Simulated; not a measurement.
Crystal: Si.

```xyz
2
Lattice="-2.3714 2.3714 1.3293 2.3714 -2.3714 1.3293 2.3714 2.3714 -1.3293" Properties=species:S:1:pos:R:3 pbc="T T T"
Si    0.0000    0.0000    1.3293
Si    2.3714    0.0000    0.6646
```

This isn't the form of Si at room conditions, which is diamond.

- Program: an electronic-structure code
- Task: relaxation of cell and atoms
- Functional: RPBE
- Dispersion: D3(BJ)
- Potentials or basis: built-in PAW
- Cutoff: 420 eV (not typed: the program's choice for these potentials)
- k mesh: 11 × 11 × 11
- Occupations: fermi-dirac, width 0.05 eV
- Spin: no spin polarisation

At the start: volume 14.95 Å³/atom.

Problem. Where does the relaxation end?

Solution. It ends after 7 steps and the volume is 12.82 Å³/atom (-14.2 %); space group I4_1/amd (No. 141, to 0.05 Å).

Step by step:
```csv
step,energy change (eV),largest force (eV/Å),volume (Å³)
1,0.0000,0.0000,29.90
2,-0.2710,0.0000,26.82
3,-0.2993,0.0000,25.16
4,-0.3037,0.0000,25.67
5,-0.3042,0.0000,25.64
6,-0.3042,0.0000,25.64
7,-0.3040,0.0000,25.64
```

Final structure:
```
Si
1.0
    -2.28716    2.28716    1.22546
     2.28716   -2.28716    1.22546
     2.28716    2.28716   -1.22546
Si
2
Direct
  0.50000 0.50000 0.00000
  0.25000 0.75000 0.50000
```

Caveat: the plane-wave basis is chosen anew once the cell has moved, so the energies of steps on either side of that aren't comparable; pairwise dispersion overbinds metals, which lowers pressure and volume; the PAW data sets come from PBE, with cores solved anew for the run's functional, which leaves a small shift of forces and pressure.

The RPBE+D3(BJ) cell relaxation behind this (2 atoms in its input) took 5.4 s on 2 threads of Intel Xeon 6975P-C (Granite Rapids), with a peak memory of 0.4 GiB. The command was `dft run input.yaml --threads 2 --pin off --max-ram 5632MiB --backend cpu --events-out ev --progress --plain --runs-dir out`. The host was shared, and the program was a development build.
